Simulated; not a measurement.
**Rb2P3: a short molecular-dynamics run**

Aim: set Rb2P3 (a database structure, 10 atoms, not relaxed) in motion for 60 steps of 2 fs under a Langevin thermostat at 900 K, and see how temperature, energy and positions respond.

Program: an electronic-structure code. Level of theory: DFT PBE, plane waves, PAW, scalar-relativistic, no spin polarisation. These are calculated values, not measurements.

## Step 1: Starting point

The cell holds 10 atoms (P6Rb4): a = 6.618 Å, b = 6.618 Å, c = 8.616 Å, α = 69.02°, β = 69.02°, γ = 93.88°.

Structure file:

```
CELL_PARAMETERS angstrom
-4.83502 0.00000 4.51857
4.83502 0.00000 4.51857
0.00000 7.33653 4.51857
ATOMIC_POSITIONS crystal
Rb 0.71800 0.28200 0.00000
Rb 0.28200 0.71800 0.00000
Rb 0.75000 0.25000 0.50000
Rb 0.25000 0.75000 0.50000
P 0.13330 0.13330 0.14700
P 0.28030 0.28030 0.85300
P 0.86670 0.86670 0.85300
P 0.71970 0.71970 0.14700
P 0.85190 0.85190 0.29620
P 0.14810 0.14810 0.70380
```

## Step 2: Dynamics

Contents of input.yaml:

```yaml
crystal:
  lattice:
    - [-4.835018, 0.0, 4.518568]
    - [4.835018, 0.0, 4.518568]
    - [0.0, 7.336529, 4.518568]
  atoms:
    - { symbol: Rb, position: [0.718, 0.282, 0.0] }
    - { symbol: Rb, position: [0.282, 0.718, 0.0] }
    - { symbol: Rb, position: [0.75, 0.25, 0.5] }
    - { symbol: Rb, position: [0.25, 0.75, 0.5] }
    - { symbol: P, position: [0.1333, 0.1333, 0.147] }
    - { symbol: P, position: [0.2803, 0.2803, 0.853] }
    - { symbol: P, position: [0.8667, 0.8667, 0.853] }
    - { symbol: P, position: [0.7197, 0.7197, 0.147] }
    - { symbol: P, position: [0.8519, 0.8519, 0.2962] }
    - { symbol: P, position: [0.1481, 0.1481, 0.7038] }
kpoints:
  mp_grid: { grid: [3, 3, 2] }
magnetization:
  spin_polarized: false
scf:
  occupations: { method: gaussian, width: 0.1 }
hamiltonian:
  pseudopotentials: { kind: paw }
  xc: pbe
basis:
  ecutwfc: 420
md:
  timestep: 2.0
  n_steps: 60
  ensemble: nvt_langevin
  temperature: 900.0
  initial_velocities: maxwell_boltzmann
  seed: 90344
```

Run with:

```sh
> dft run input.yaml --threads 2 --pin off --max-ram 2560MiB --backend cpu --events-out ev --progress --plain --runs-dir out
```

Output:

```text
Warning: md: disabling space-group detection — thermal motion breaks the input geometry's symmetry, so no spatial operation reduces the k-mesh or symmetrises the density; time reversal is kept, so that k and −k are solved as one point where they differ and the mesh holds both, and exact exchange and, on two spinor components, a DFT+U term hold to it where the run has them: on two components no moment then forms, and a state that bears one, which a typed moment (crystal.atoms[].spin; refused beside efield: under a hybrid functional) reaches, can lie lower, under hf by electronvolts; crystal.symmetry.detect: false (a key that needs symmetry detection or time reversal refuses this as the deck is read) with time_reversal: false beside it drops time reversal too
Warning: RAYON_NUM_THREADS=2 ignored (pool sized by the plan → 2); use --threads N
Engine: dft, aarch64-unknown-linux-gnu
Pseudopotentials: kind: paw
Pseudopotential: Rb, paw, valence charge 9, recommended cutoff 420 eV (normal), Rb.paw
Pseudopotential: P, paw, valence charge 5, recommended cutoff 420 eV (normal), P.paw
Functional definition: PBE
  parameter kappa = 0.804
  parameter beta = 0.06672455060314922
  exchange = pbe_x(kappa = kappa, mu = beta*pi^2/3)
  correlation = pbe_c(beta = beta)
Crystal: 10 atoms, lattice volume = 320.568 Å³
Basis set: ecut = 420 eV, 6251 PW (Γ), exchange–correlation on 90×90×120 points (8 copies of the dense FFT grid, shifted against one another)
Bands: 43, of which v1, the nominal top of the filled ones, is band 33 counted from 1 (32 counted from 0)
Symmetry: 1 space group operations
k-points: 10 of 18 (time reversal used)
Non-local potential: Rb, projectors of the file, l = 0: 3, l = 1: 2, l = 2: 2
Non-local potential: P, projectors of the file, l = 0: 2, l = 1: 2, l = 2: 2
PAW form: soft (Blöchl's): semilocal exchange-correlation on the pseudo side does not see the compensation charge
PAW one-centre angular grid: Rb, 110 points (default); XC on 64 Gauss nodes
PAW one-centre angular grid: P, 110 points (default); XC on 64 Gauss nodes
Initial density: superposition of atomic densities (neutral atoms: chi_scale 0, normalization atom), corrected by the library's trained network
Initial wavefunctions: pseudopotential atomic-orbital guess
Functional: x = pbe(κ = 0.804, μ = 0.2195149727645171), c = pbe(β = 0.06672455060314922)
SCF iter   1: F=—  HF=-17608.061562 eV  |F-HF|=—  |Δ(HF+E_count)|=         —  Δρ=6.30e-4  dr2=8.74e-4  ethr=1.77e-3  ⟨swp⟩=12.8  Hψ=2742  notcnv=0
preconditioner: auto → Resta (q_TF=auto, 2.097 Å⁻¹)  ε∞=3.2  [insulator: Δε(μ)=1.160 eV  Ē_g=10.622 eV  σ=0.100 eV  W_gap=1.00  n_scr=44 (ndim 8)  ℏωp=15.8 eV  f_vac=0.053  D(μ)=0.00/eV (n_scr^D=0)  ε∞_Penn≈3.2]
SCF iter   2: F=—  HF=-17608.060604 eV  |F-HF|=—  |Δ(HF+E_count)|=   9.58e-4  Δρ=3.59e-4  dr2=3.67e-4  ethr=1.32e-6  ⟨swp⟩=3.4  Hψ=971  notcnv=0  defer=2
SCF iter   3: F=—  HF=-17608.060888 eV  |F-HF|=—  |Δ(HF+E_count)|=   2.83e-4  Δρ=1.44e-4  dr2=5.18e-5  ethr=5.56e-7  ⟨swp⟩=2.7  Hψ=726  notcnv=0  defer=2
SCF iter   4: F=—  HF=-17608.060997 eV  |F-HF|=—  |Δ(HF+E_count)|=   1.10e-4  Δρ=2.59e-5  dr2=3.26e-6  ethr=7.85e-8  ⟨swp⟩=2.3  Hψ=680  notcnv=0  defer=2
SCF iter   5: F=—  HF=-17608.060841 eV  |F-HF|=—  |Δ(HF+E_count)|=   1.56e-4  Δρ=1.21e-5  dr2=1.39e-6  ethr=4.94e-9  ⟨swp⟩=2.9  Hψ=724  notcnv=0  defer=2
SCF iter   6: F=—  HF=-17608.060841 eV  |F-HF|=—  |Δ(HF+E_count)|=   2.65e-7  Δρ=6.51e-6  dr2=4.55e-7  ethr=2.11e-9  ⟨swp⟩=2.5  Hψ=516  notcnv=0  defer=2
SCF iter   7: F=—  HF=-17608.060841 eV  |F-HF|=—  |Δ(HF+E_count)|=   6.42e-8  Δρ=1.50e-6  dr2=1.81e-8  ethr=6.89e-10  ⟨swp⟩=2.2  Hψ=506  notcnv=0  defer=2
SCF iter   8: F=-17608.060841 eV  HF=-17608.060841 eV  |F-HF|=1.14e-9  |Δ(HF+E_count)|=   1.41e-8  Δρ=5.42e-7  dr2=3.04e-9  ethr=1.52e-11  ⟨swp⟩=6.0  Hψ=1634  notcnv=0
SCF 1 converged in 8 iterations: F = -17608.060841 eV  dr2 = 3.04e-9
md step     0: t =     0.00 fs  T =   810.0 K  F+E_penalty+E_count = -17608.06084124 eV  E_kin = 1.047006 eV  (8 SCF iters)
Initial density: handed on by an earlier stage of this run
Initial wavefunctions: those handed on with the density
iter 1 solved again at ethr=5.94e-6 eV; its pass at ethr=3.10e-3 eV (dr2=3.92e-3 eV) is discarded
SCF iter   1: F=—  HF=-17608.045569 eV  |F-HF|=—  |Δ(HF+E_count)|=         —  Δρ=9.65e-4  dr2=3.83e-3  ethr=5.94e-6  ⟨swp⟩=3.0  Hψ=2686  notcnv=0
preconditioner: auto → Resta (q_TF=auto, 2.097 Å⁻¹)  ε∞=3.2  [insulator: Δε(μ)=1.177 eV  Ē_g=10.641 eV  σ=0.100 eV  W_gap=1.00  n_scr=44 (ndim 8)  ℏωp=15.8 eV  f_vac=0.055  D(μ)=0.00/eV (n_scr^D=0)  ε∞_Penn≈3.2]
SCF iter   2: F=—  HF=-17608.044679 eV  |F-HF|=—  |Δ(HF+E_count)|=   8.90e-4  Δρ=4.57e-4  dr2=6.44e-4  ethr=5.80e-6  ⟨swp⟩=2.0  Hψ=550  notcnv=0
SCF iter   3: F=—  HF=-17608.044579 eV  |F-HF|=—  |Δ(HF+E_count)|=   9.94e-5  Δρ=1.07e-4  dr2=4.68e-5  ethr=9.76e-7  ⟨swp⟩=2.3  Hψ=705  notcnv=0
SCF iter   4: F=—  HF=-17608.044592 eV  |F-HF|=—  |Δ(HF+E_count)|=   1.27e-5  Δρ=3.86e-5  dr2=9.19e-6  ethr=7.09e-8  ⟨swp⟩=3.4  Hψ=772  notcnv=0
SCF iter   5: F=—  HF=-17608.044426 eV  |F-HF|=—  |Δ(HF+E_count)|=   1.66e-4  Δρ=1.26e-5  dr2=1.31e-6  ethr=1.39e-8  ⟨swp⟩=2.1  Hψ=545  notcnv=0
SCF iter   6: F=—  HF=-17608.044427 eV  |F-HF|=—  |Δ(HF+E_count)|=   3.67e-7  Δρ=6.10e-6  dr2=2.63e-7  ethr=1.98e-9  ⟨swp⟩=2.7  Hψ=698  notcnv=0
SCF iter   7: F=—  HF=-17608.044427 eV  |F-HF|=—  |Δ(HF+E_count)|=   8.49e-8  Δρ=1.77e-6  dr2=1.65e-8  ethr=3.98e-10  ⟨swp⟩=3.0  Hψ=711  notcnv=0
SCF iter   8: F=-17608.044427 eV  HF=-17608.044427 eV  |F-HF|=2.51e-9  |Δ(HF+E_count)|=   1.49e-8  Δρ=5.14e-7  dr2=1.37e-9  ethr=1.52e-11  ⟨swp⟩=5.9  Hψ=1565  notcnv=0
SCF 2 converged in 8 iterations: F = -17608.044427 eV  dr2 = 1.37e-9
md step     1: t =     2.00 fs  T =   828.2 K  F+E_penalty+E_count = -17608.04442693 eV  E_kin = 1.070583 eV  (8 SCF iters)
iter 1 solved again at ethr=6.18e-6 eV; its pass at ethr=3.10e-3 eV (dr2=4.08e-3 eV) is discarded
SCF iter   1: F=—  HF=-17608.005263 eV  |F-HF|=—  |Δ(HF+E_count)|=         —  Δρ=9.79e-4  dr2=3.95e-3  ethr=6.18e-6  ⟨swp⟩=3.0  Hψ=2752  notcnv=0
preconditioner: auto → Resta (q_TF=auto, 2.097 Å⁻¹)  ε∞=3.2  [insulator: Δε(μ)=1.186 eV  Ē_g=10.657 eV  σ=0.100 eV  W_gap=1.00  n_scr=44 (ndim 8)  ℏωp=15.8 eV  f_vac=0.056  D(μ)=0.00/eV (n_scr^D=0)  ε∞_Penn≈3.2]
SCF iter   2: F=—  HF=-17608.004337 eV  |F-HF|=—  |Δ(HF+E_count)|=   9.26e-4  Δρ=4.62e-4  dr2=6.70e-4  ethr=5.98e-6  ⟨swp⟩=2.0  Hψ=539  notcnv=0
SCF iter   3: F=—  HF=-17608.004235 eV  |F-HF|=—  |Δ(HF+E_count)|=   1.02e-4  Δρ=1.07e-4  dr2=4.40e-5  ethr=1.01e-6  ⟨swp⟩=2.0  Hψ=720  notcnv=0
SCF iter   4: F=—  HF=-17608.004233 eV  |F-HF|=—  |Δ(HF+E_count)|=   1.39e-6  Δρ=3.76e-5  dr2=8.48e-6  ethr=6.67e-8  ⟨swp⟩=3.4  Hψ=753  notcnv=0
SCF iter   5: F=—  HF=-17608.004080 eV  |F-HF|=—  |Δ(HF+E_count)|=   1.53e-4  Δρ=1.20e-5  dr2=1.11e-6  ethr=1.28e-8  ⟨swp⟩=2.1  Hψ=583  notcnv=0
SCF iter   6: F=—  HF=-17608.004081 eV  |F-HF|=—  |Δ(HF+E_count)|=   3.83e-7  Δρ=5.84e-6  dr2=2.60e-7  ethr=1.69e-9  ⟨swp⟩=3.2  Hψ=836  notcnv=0
SCF iter   7: F=—  HF=-17608.004081 eV  |F-HF|=—  |Δ(HF+E_count)|=   6.55e-8  Δρ=1.75e-6  dr2=1.65e-8  ethr=3.94e-10  ⟨swp⟩=2.0  Hψ=587  notcnv=0
SCF iter   8: F=-17608.004081 eV  HF=-17608.004081 eV  |F-HF|=2.43e-9  |Δ(HF+E_count)|=   1.37e-8  Δρ=5.03e-7  dr2=1.28e-9  ethr=1.52e-11  ⟨swp⟩=6.0  Hψ=1568  notcnv=0
SCF 3 converged in 8 iterations: F = -17608.004081 eV  dr2 = 1.28e-9
md step     2: t =     4.00 fs  T =   871.2 K  F+E_penalty+E_count = -17608.00408080 eV  E_kin = 1.126148 eV  (8 SCF iters)
[... from here on, the SCF cycles and remarks between the steps are left out ...]
md step     3: t =     6.00 fs  T =   942.6 K  F+E_penalty+E_count = -17607.94168920 eV  E_kin = 1.218434 eV  (8 SCF iters)
md step     4: t =     8.00 fs  T =   853.7 K  F+E_penalty+E_count = -17607.86488792 eV  E_kin = 1.103504 eV  (8 SCF iters)
md step     5: t =    10.00 fs  T =   787.9 K  F+E_penalty+E_count = -17607.78638991 eV  E_kin = 1.018483 eV  (6 SCF iters)
md step     6: t =    12.00 fs  T =   756.0 K  F+E_penalty+E_count = -17607.70894933 eV  E_kin = 0.977265 eV  (5 SCF iters)
md step     7: t =    14.00 fs  T =   696.9 K  F+E_penalty+E_count = -17607.63448569 eV  E_kin = 0.900812 eV  (6 SCF iters)
md step     8: t =    16.00 fs  T =   676.0 K  F+E_penalty+E_count = -17607.57898762 eV  E_kin = 0.873739 eV  (6 SCF iters)
md step     9: t =    18.00 fs  T =   615.6 K  F+E_penalty+E_count = -17607.56217752 eV  E_kin = 0.795738 eV  (6 SCF iters)
md step    10: t =    20.00 fs  T =   656.8 K  F+E_penalty+E_count = -17607.58536640 eV  E_kin = 0.848989 eV  (7 SCF iters)
```

## Step 3: The log goes on

Output, continued:

```text
md step    11: t =    22.00 fs  T =   731.7 K  F+E_penalty+E_count = -17607.62903810 eV  E_kin = 0.945845 eV  (6 SCF iters)
md step    12: t =    24.00 fs  T =   773.8 K  F+E_penalty+E_count = -17607.67909557 eV  E_kin = 1.000182 eV  (5 SCF iters)
md step    13: t =    26.00 fs  T =   780.7 K  F+E_penalty+E_count = -17607.72414636 eV  E_kin = 1.009163 eV  (6 SCF iters)
md step    14: t =    28.00 fs  T =   871.0 K  F+E_penalty+E_count = -17607.74959336 eV  E_kin = 1.125813 eV  (6 SCF iters)
md step    15: t =    30.00 fs  T =   951.8 K  F+E_penalty+E_count = -17607.74870424 eV  E_kin = 1.230357 eV  (6 SCF iters)
md step    16: t =    32.00 fs  T =   921.6 K  F+E_penalty+E_count = -17607.71480585 eV  E_kin = 1.191315 eV  (6 SCF iters)
md step    17: t =    34.00 fs  T =   988.2 K  F+E_penalty+E_count = -17607.65709506 eV  E_kin = 1.277361 eV  (6 SCF iters)
md step    18: t =    36.00 fs  T =   968.0 K  F+E_penalty+E_count = -17607.58789550 eV  E_kin = 1.251289 eV  (6 SCF iters)
md step    19: t =    38.00 fs  T =   853.4 K  F+E_penalty+E_count = -17607.52081932 eV  E_kin = 1.103147 eV  (6 SCF iters)
md step    20: t =    40.00 fs  T =   788.4 K  F+E_penalty+E_count = -17607.46521541 eV  E_kin = 1.019050 eV  (8 SCF iters)
md step    21: t =    42.00 fs  T =   712.9 K  F+E_penalty+E_count = -17607.41483568 eV  E_kin = 0.921445 eV  (6 SCF iters)
md step    22: t =    44.00 fs  T =   665.1 K  F+E_penalty+E_count = -17607.36979583 eV  E_kin = 0.859697 eV  (6 SCF iters)
md step    23: t =    46.00 fs  T =   607.8 K  F+E_penalty+E_count = -17607.32597902 eV  E_kin = 0.785653 eV  (5 SCF iters)
md step    24: t =    48.00 fs  T =   605.3 K  F+E_penalty+E_count = -17607.28846629 eV  E_kin = 0.782412 eV  (6 SCF iters)
md step    25: t =    50.00 fs  T =   503.4 K  F+E_penalty+E_count = -17607.26697443 eV  E_kin = 0.650653 eV  (6 SCF iters)
md step    26: t =    52.00 fs  T =   533.1 K  F+E_penalty+E_count = -17607.25286342 eV  E_kin = 0.689129 eV  (6 SCF iters)
md step    27: t =    54.00 fs  T =   510.2 K  F+E_penalty+E_count = -17607.23386738 eV  E_kin = 0.659432 eV  (6 SCF iters)
md step    28: t =    56.00 fs  T =   483.4 K  F+E_penalty+E_count = -17607.21335584 eV  E_kin = 0.624840 eV  (6 SCF iters)
md step    29: t =    58.00 fs  T =   514.8 K  F+E_penalty+E_count = -17607.19183160 eV  E_kin = 0.665406 eV  (6 SCF iters)
md step    30: t =    60.00 fs  T =   563.4 K  F+E_penalty+E_count = -17607.17484527 eV  E_kin = 0.728200 eV  (8 SCF iters)
md step    31: t =    62.00 fs  T =   473.1 K  F+E_penalty+E_count = -17607.16878096 eV  E_kin = 0.611525 eV  (5 SCF iters)
md step    32: t =    64.00 fs  T =   531.0 K  F+E_penalty+E_count = -17607.17000866 eV  E_kin = 0.686349 eV  (6 SCF iters)
md step    33: t =    66.00 fs  T =   536.4 K  F+E_penalty+E_count = -17607.18243062 eV  E_kin = 0.693298 eV  (5 SCF iters)
md step    34: t =    68.00 fs  T =   514.4 K  F+E_penalty+E_count = -17607.20445729 eV  E_kin = 0.664907 eV  (6 SCF iters)
md step    35: t =    70.00 fs  T =   579.2 K  F+E_penalty+E_count = -17607.23212679 eV  E_kin = 0.748666 eV  (6 SCF iters)
md step    36: t =    72.00 fs  T =   583.8 K  F+E_penalty+E_count = -17607.26726170 eV  E_kin = 0.754637 eV  (6 SCF iters)
md step    37: t =    74.00 fs  T =   602.7 K  F+E_penalty+E_count = -17607.30592284 eV  E_kin = 0.779004 eV  (6 SCF iters)
md step    38: t =    76.00 fs  T =   644.3 K  F+E_penalty+E_count = -17607.34119462 eV  E_kin = 0.832857 eV  (6 SCF iters)
md step    39: t =    78.00 fs  T =   651.8 K  F+E_penalty+E_count = -17607.37451637 eV  E_kin = 0.842567 eV  (6 SCF iters)
md step    40: t =    80.00 fs  T =   639.0 K  F+E_penalty+E_count = -17607.40922996 eV  E_kin = 0.825993 eV  (8 SCF iters)
md step    41: t =    82.00 fs  T =   664.6 K  F+E_penalty+E_count = -17607.43937004 eV  E_kin = 0.859081 eV  (6 SCF iters)
md step    42: t =    84.00 fs  T =   770.2 K  F+E_penalty+E_count = -17607.46928897 eV  E_kin = 0.995578 eV  (6 SCF iters)
md step    43: t =    86.00 fs  T =   846.7 K  F+E_penalty+E_count = -17607.49769338 eV  E_kin = 1.094504 eV  (6 SCF iters)
md step    44: t =    88.00 fs  T =   882.2 K  F+E_penalty+E_count = -17607.51694720 eV  E_kin = 1.140288 eV  (5 SCF iters)
md step    45: t =    90.00 fs  T =   935.1 K  F+E_penalty+E_count = -17607.53065608 eV  E_kin = 1.208741 eV  (6 SCF iters)
md step    46: t =    92.00 fs  T =   898.9 K  F+E_penalty+E_count = -17607.53701238 eV  E_kin = 1.161872 eV  (6 SCF iters)
md step    47: t =    94.00 fs  T =   890.8 K  F+E_penalty+E_count = -17607.52898245 eV  E_kin = 1.151490 eV  (6 SCF iters)
md step    48: t =    96.00 fs  T =   832.6 K  F+E_penalty+E_count = -17607.50241484 eV  E_kin = 1.076240 eV  (5 SCF iters)
md step    49: t =    98.00 fs  T =   871.3 K  F+E_penalty+E_count = -17607.45503472 eV  E_kin = 1.126272 eV  (6 SCF iters)
md step    50: t =   100.00 fs  T =   744.0 K  F+E_penalty+E_count = -17607.38887091 eV  E_kin = 0.961682 eV  (8 SCF iters)
md step    51: t =   102.00 fs  T =   631.1 K  F+E_penalty+E_count = -17607.31801290 eV  E_kin = 0.815780 eV  (5 SCF iters)
md step    52: t =   104.00 fs  T =   505.2 K  F+E_penalty+E_count = -17607.25962145 eV  E_kin = 0.653078 eV  (6 SCF iters)
md step    53: t =   106.00 fs  T =   475.8 K  F+E_penalty+E_count = -17607.23023546 eV  E_kin = 0.615047 eV  (6 SCF iters)
md step    54: t =   108.00 fs  T =   479.5 K  F+E_penalty+E_count = -17607.22683541 eV  E_kin = 0.619760 eV  (6 SCF iters)
md step    55: t =   110.00 fs  T =   464.6 K  F+E_penalty+E_count = -17607.24548485 eV  E_kin = 0.600601 eV  (5 SCF iters)
md step    56: t =   112.00 fs  T =   545.2 K  F+E_penalty+E_count = -17607.27928220 eV  E_kin = 0.704735 eV  (5 SCF iters)
md step    57: t =   114.00 fs  T =   645.4 K  F+E_penalty+E_count = -17607.31619195 eV  E_kin = 0.834212 eV  (6 SCF iters)
md step    58: t =   116.00 fs  T =   636.4 K  F+E_penalty+E_count = -17607.34690584 eV  E_kin = 0.822636 eV  (6 SCF iters)
md step    59: t =   118.00 fs  T =   609.3 K  F+E_penalty+E_count = -17607.36284229 eV  E_kin = 0.787614 eV  (5 SCF iters)
iter 1 solved again at ethr=4.79e-6 eV; its pass at ethr=3.10e-3 eV (dr2=3.16e-3 eV) is discarded
SCF iter   1: F=—  HF=-17607.364941 eV  |F-HF|=—  |Δ(HF+E_count)|=         —  Δρ=9.02e-4  dr2=2.95e-3  ethr=4.79e-6  ⟨swp⟩=3.3  Hψ=2801  notcnv=0
preconditioner: auto → Resta (q_TF=auto, 2.097 Å⁻¹)  ε∞=3.2  [insulator: Δε(μ)=1.187 eV  Ē_g=10.617 eV  σ=0.100 eV  W_gap=1.00  n_scr=44 (ndim 8)  ℏωp=15.8 eV  f_vac=0.058  D(μ)=0.00/eV (n_scr^D=0)  ε∞_Penn≈3.2]
SCF iter   2: F=—  HF=-17607.364281 eV  |F-HF|=—  |Δ(HF+E_count)|=   6.59e-4  Δρ=4.30e-4  dr2=5.29e-4  ethr=4.48e-6  ⟨swp⟩=2.1  Hψ=535  notcnv=0
SCF iter   3: F=—  HF=-17607.364192 eV  |F-HF|=—  |Δ(HF+E_count)|=   8.95e-5  Δρ=1.01e-4  dr2=4.93e-5  ethr=8.01e-7  ⟨swp⟩=2.5  Hψ=741  notcnv=0
SCF iter   4: F=—  HF=-17607.364205 eV  |F-HF|=—  |Δ(HF+E_count)|=   1.27e-5  Δρ=3.43e-5  dr2=7.70e-6  ethr=7.47e-8  ⟨swp⟩=2.5  Hψ=685  notcnv=0
SCF iter   5: F=—  HF=-17607.364049 eV  |F-HF|=—  |Δ(HF+E_count)|=   1.56e-4  Δρ=1.29e-5  dr2=1.31e-6  ethr=1.17e-8  ⟨swp⟩=2.1  Hψ=562  notcnv=0
SCF iter   6: F=—  HF=-17607.364049 eV  |F-HF|=—  |Δ(HF+E_count)|=   3.74e-7  Δρ=5.62e-6  dr2=2.48e-7  ethr=1.99e-9  ⟨swp⟩=2.6  Hψ=582  notcnv=0
SCF iter   7: F=—  HF=-17607.364049 eV  |F-HF|=—  |Δ(HF+E_count)|=   1.15e-7  Δρ=1.79e-6  dr2=2.47e-8  ethr=3.75e-10  ⟨swp⟩=3.5  Hψ=831  notcnv=0
SCF iter   8: F=-17607.364049 eV  HF=-17607.364049 eV  |F-HF|=1.89e-9  |Δ(HF+E_count)|=   1.96e-8  Δρ=7.23e-7  dr2=4.37e-9  ethr=1.52e-11  ⟨swp⟩=6.0  Hψ=1577  notcnv=0
SCF 61 converged in 8 iterations: F = -17607.364049 eV  dr2 = 4.37e-9
md step    60: t =   120.00 fs  T =   561.6 K  F+E_penalty+E_count = -17607.36404908 eV  E_kin = 0.725868 eV  (8 SCF iters)
NSCF: frozen V_eff on 10 k-points
the band table was solved once a step of the walk had ended and its energy, with any forces and stress, was formed, with the checks that follow a solve (2145 applications of the Hamiltonian). They found nothing against the state; the energy, forces and stress were not computed again (output.eigenvalues in the input reference)
SCF converged after 8 iterations
Free energy (F): -17607.364049 eV
Harris-Foulkes:  -17607.364049 eV  (|F-HF|=1.89e-9)
Internal energy: -17607.364049 eV  (E = F + TS)
E sigma→0 (E₀):  -17607.364049 eV
Fermi energy:    5.326782 eV
--- Per-component energies (eV) ---
  E_band       = -352.471218
  E_kinetic    = 1196.075409
  E_local      = -2923.077804  (includes V_loc(G=0)·N_el)
  E_nonlocal   = 895.982821
  E_hartree    = 793.183086
  E_xc         = -893.570557
  E_vxc        = -914.974639  (∫ρ·V_xc dr)
  E_paw        = -13887.936846  (= ΣΔE_a)
  E_vpaw       = -192.843484  (= ΣTr[D̂ρ^β])
  E_aug_tail   = 0.000016  (compensation charges beyond the density's cutoff)
  E_ewald      = -2788.020173
  E_smearing   = -0.000000  (= −TS)
  E_closure    = -0.000000  (closes the sum)
  Σ components = -17607.364049   (vs F -17607.364049, Δ=0.00e0)
--- Forces (eV/Å), atoms counted from 1 ---
  atom   1  Rb     0.55389786    -0.75930186     0.05970699
  atom   2  Rb     0.43527751     0.13659049    -0.12697977
  atom   3  Rb     0.00705706     0.31033915     0.19090996
  atom   4  Rb    -0.42466069     0.17250818    -0.10161499
  atom   5  P     -0.03681784    -0.15956848     0.82266546
  atom   6  P      0.05773610    -0.64754553     0.73131472
  atom   7  P     -0.34233198     0.86956591    -0.29703769
  atom   8  P      0.05452188    -0.55230365     0.87273434
  atom   9  P     -0.28760782     0.77669670    -2.04514992
  atom  10  P     -0.01706072    -0.14697513    -0.10655863
  max |Σ_I F_I| component: 1.14e-5 eV/Å
--- Band table (eV; the first three rows and the last of 10) ---
  k-point 0: bands = ["-22.7123", "-22.6815", "-22.4492", "-22.3263", "-8.5220", "-7.6285", "-7.0369", "-7.0177", "-6.9481", "-6.8970", "-6.8194", "-6.7916", "-6.6825", "-6.5925", "-6.5829", "-6.4739", "-6.4458", "-6.3837", "-6.2291", "-4.2732", "-4.0018", "-0.8458", "-0.4567", "0.7217", "1.5589", "2.2143", "2.4553", "2.4814", "2.6414", "3.0112", "3.0757", "4.0190", "4.6821", "6.0530", "6.3127", "6.5251", "6.6886", "7.3519", "7.7849", "8.2074", "8.3679", "8.7453", "9.0310"]
  k-point 1: bands = ["-22.7120", "-22.6814", "-22.4494", "-22.3265", "-8.5628", "-7.4946", "-7.1656", "-6.9936", "-6.8708", "-6.8370", "-6.8174", "-6.7825", "-6.7151", "-6.6748", "-6.5904", "-6.5174", "-6.4236", "-6.3498", "-6.2299", "-4.3424", "-4.0280", "-0.7756", "-0.4379", "1.1097", "1.5298", "1.9104", "2.1763", "2.4308", "2.5882", "2.8246", "3.0213", "4.4049", "4.6750", "6.0108", "6.6295", "6.8902", "7.2387", "7.6303", "7.9790", "8.3952", "8.6719", "8.9086", "9.2031"]
  k-point 2: bands = ["-22.7115", "-22.6821", "-22.4490", "-22.3265", "-8.5886", "-7.5948", "-7.2453", "-6.9797", "-6.9055", "-6.8792", "-6.8386", "-6.7784", "-6.6394", "-6.6063", "-6.5761", "-6.5063", "-6.4079", "-6.3379", "-6.0826", "-4.2790", "-3.9923", "-0.7969", "-0.4781", "0.8657", "1.3756", "2.1691", "2.2908", "2.3783", "2.4689", "2.8574", "3.0578", "4.2474", "4.6861", "6.0508", "6.4238", "6.8549", "7.0789", "7.7312", "7.9772", "8.1744", "8.4929", "8.7128", "9.0307"]
  k-point 9: bands = ["-22.7111", "-22.6822", "-22.4490", "-22.3266", "-8.6283", "-7.6047", "-7.3169", "-7.0239", "-6.9068", "-6.8700", "-6.8077", "-6.7772", "-6.7105", "-6.6319", "-6.5972", "-6.4255", "-6.3743", "-6.2107", "-6.0014", "-4.2613", "-3.9955", "-0.7309", "-0.5155", "0.9000", "1.2353", "1.9653", "2.2236", "2.3987", "2.4646", "2.8383", "2.9380", "4.4078", "4.6685", "6.1687", "6.2850", "6.9890", "7.4261", "7.7735", "8.1177", "8.3548", "8.4445", "8.6815", "9.0027"]
--- MD trajectory: 60 steps, t = 0.0 → 120.0 fs ---
  final state: T = 561.6 K   F+E_penalty+E_count = -17607.36404908 eV   E_kin = 0.725868 eV
```

Wall time 5 min (2 threads of Arm Neoverse V2, shared host); peak memory 0.59 GiB.

[end of part 1 of 2]
